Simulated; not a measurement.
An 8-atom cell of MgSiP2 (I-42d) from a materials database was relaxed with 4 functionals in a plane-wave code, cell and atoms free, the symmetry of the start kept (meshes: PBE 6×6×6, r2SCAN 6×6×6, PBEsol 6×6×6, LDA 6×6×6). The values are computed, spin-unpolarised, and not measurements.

The LDA result:
```cif
data_structure
_symmetry_space_group_name_H-M 'P 1'
_symmetry_Int_Tables_number 1
_cell_length_a 6.4369
_cell_length_b 6.4369
_cell_length_c 6.4369
_cell_angle_alpha 127.667
_cell_angle_beta 127.667
_cell_angle_gamma 77.165
_cell_volume 162.17
loop_
_atom_site_label
_atom_site_type_symbol
_atom_site_fract_x
_atom_site_fract_y
_atom_site_fract_z
_atom_site_occupancy
Mg1 Mg 0.50000 0.50000 0.00000 1
Mg2 Mg 0.25000 0.75000 0.50000 1
Si1 Si 0.00000 0.00000 0.00000 1
Si2 Si 0.75000 0.25000 0.50000 1
P1 P 0.66634 0.12500 0.04134 1
P2 P 0.87500 0.91634 0.54134 1
P3 P 0.37500 0.33366 0.45866 1
P4 P 0.08366 0.62500 0.95866 1
```

The symmetry is I-42d (No. 122, tetragonal); conventional cell a = 5.677 Å, c = 10.064 Å, 20.27 Å³ an atom. Mg has 4 P at 2.52 Å; Si has 4 P at 2.24 Å; P has 2 Si at 2.24 Å and 2 Mg at 2.52 Å.

(1) Order the functionals by the relaxed volume, smallest first.
A. r2SCAN
B. PBEsol
C. PBE
D. LDA

(2) How does the cell change with r2SCAN?

(3) What lattice does PBE give?

(4) Held at the r2SCAN cell, what mean stress do LDA and PBE find, and does its sign point to their own minimum?

Results:

(1) D (20.27 Å³/atom), B (20.71 Å³/atom), A (20.86 Å³/atom), C (21.19 Å³/atom).

(2) a = 5.720 Å, c = 10.199 Å; the volume differs by +2.9 % from LDA's. Around Mg lie 4 P at 2.54 Å; around Si lie 4 P at 2.25 Å; around P lie 2 Si at 2.25 Å and 2 Mg at 2.54 Å.

(3) a = 5.753 Å, c = 10.244 Å; the volume differs by +4.5 % from LDA's. Mg is surrounded by 4 P at 2.56 Å; Si is surrounded by 4 P at 2.27 Å; P is surrounded by 2 Si at 2.27 Å and 2 Mg at 2.56 Å.

(4) Yes. LDA -2.12 GPa, and its relaxed volume is -2.8 % from r2SCAN's; PBE +1.27 GPa, and its relaxed volume is +1.6 % from r2SCAN's. Compression counts positive, so a positive stress asks for a larger cell.

Wall-clock times with 8 atoms in the input: LDA single point, 6.8 s; PBE band structure, 13 s; LDA relaxation, 19 s; PBEsol relaxation, 20 s; PBE relaxation, 20 s; r2SCAN relaxation, 33 s. They ran on 2 threads of AMD EPYC 7R13 (Zen 3). Launch command: `dft run input.yaml --threads 2 --pin off --max-ram 29491MiB --backend cpu --events-out ev --progress --plain --runs-dir out`. The times give a sense of scale, and aren't a controlled comparison. The hosts were shared with other jobs. The program was a development build.
